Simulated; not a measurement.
A plane-wave DFT run (scalar-relativistic PAW potentials unless the input names others): input and command.

```yaml
crystal:
  lattice:
    - [2.5115635512, 0.0, 0.0]
    - [-1.2557817756, 2.1750778385, 0.0]
    - [0.0, 0.0, 8.3607135973]
  atoms:
    - { symbol: C, position: [0.3333333333, 0.6666666667, 0.0313659012], spin: 2.0 }
    - { symbol: C, position: [0.3333333333, 0.6666666667, 0.5313659012] }
    - { symbol: C, position: [0.6965285429, 0.3333333333, 0.2813659012] }
    - { symbol: C, position: [0.6368047904, 0.3333333333, 0.7813659012] }
    - { symbol: C, position: [0.3625802134, 0.6666666667, 0.2186340988] }
    - { symbol: C, position: [0.3040864533, 0.6666666667, 0.7186340988] }
    - { symbol: C, position: [0.6726959006, 0.3333333333, 0.4686340988] }
    - { symbol: C, position: [0.6606374327, 0.3333333333, 0.9686340988] }
basis:
  ecutwfc: 420
kpoints:
  mp_grid: { grid: [12, 12, 4] }
hamiltonian:
  xc: pbe
scf:
  occupations: { method: gaussian, width: 0.05 }
  max_iter: 75
output:
  forces: true
  eigenvalues: true
  stress: true
```

```bash
dft run input.yaml --threads 2 --pin off --max-ram 5120MiB --backend cpu --events-out ev --progress --plain --runs-dir out
```

**Question.** What is wrong with this input?

**Answer.** The program refuses it, because of a moment without spin polarisation (crystal.atoms[0].spin: not typed → 2.0). Without that key it is accepted.

Abridged log:
```
Error: inconsistent input (magnetization.spin_polarized): false but per-atom `spin:`, `per_species`, `initial_magnetization`, `magnetic_field`, or `spin_locking` is set
```